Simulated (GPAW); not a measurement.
Sn:

```xyz
2
Lattice="0.0000 3.2333 3.2333 3.2333 0.0000 3.2333 3.2333 3.2333 0.0000" Properties=species:S:1:pos:R:3 pbc="T T T"
Sn    4.8500    4.8500    4.8500
Sn    3.2333    3.2333    3.2333
```

This isn't the form of Sn at room conditions, which is tetragonal (white tin).

| Item | Value |
| --- | --- |
| Program | GPAW 26.7.0 |
| Task | relaxation of cell and atoms |
| Functional | PBE |
| Potentials or basis | GPAW PAW data sets (gpaw-data 1.2.1) |
| Cutoff | 600 eV |
| Basis | pw |
| k mesh | 7 × 7 × 7 |
| Occupations | fermi-dirac, width 0.05 eV |
| Spin | no spin polarisation |

At the start: pressure 3.5 GPa; volume 33.80 Å³/atom.

How do energy, volume and symmetry change on relaxing?

Over 4 steps the energy falls by 28.6 meV/atom and the volume is 36.61 Å³/atom (+8.3 %); space group Fd-3m (No. 227, to 0.05 Å).

The path:
```tsv
step	energy change (eV)	largest force (eV/Å)	pressure (GPa)	volume (Å³)
1	0.0000	0.0000	3.53	67.61
2	-0.0212	0.0000	2.72	68.69
3	-0.0569	0.0000	0.26	72.74
4	-0.0573	0.0000	0.02	73.21
```

Final structure:
```cif
data_structure
_symmetry_space_group_name_H-M 'P 1'
_symmetry_Int_Tables_number 1
_cell_length_a 4.6957
_cell_length_b 4.6957
_cell_length_c 4.6957
_cell_angle_alpha 60.000
_cell_angle_beta 60.000
_cell_angle_gamma 60.000
_cell_volume 73.21
loop_
_atom_site_label
_atom_site_type_symbol
_atom_site_fract_x
_atom_site_fract_y
_atom_site_fract_z
_atom_site_occupancy
Sn1 Sn 0.75000 0.75000 0.75000 1
Sn2 Sn 0.50000 0.50000 0.50000 1
```

Caveat: the real-space grid changes only in steps as the cell moves.

The PBE cell relaxation behind this (2 atoms in its input) took 2.1 min of wall time on one thread of Arm Neoverse N1. The host was shared with other jobs.
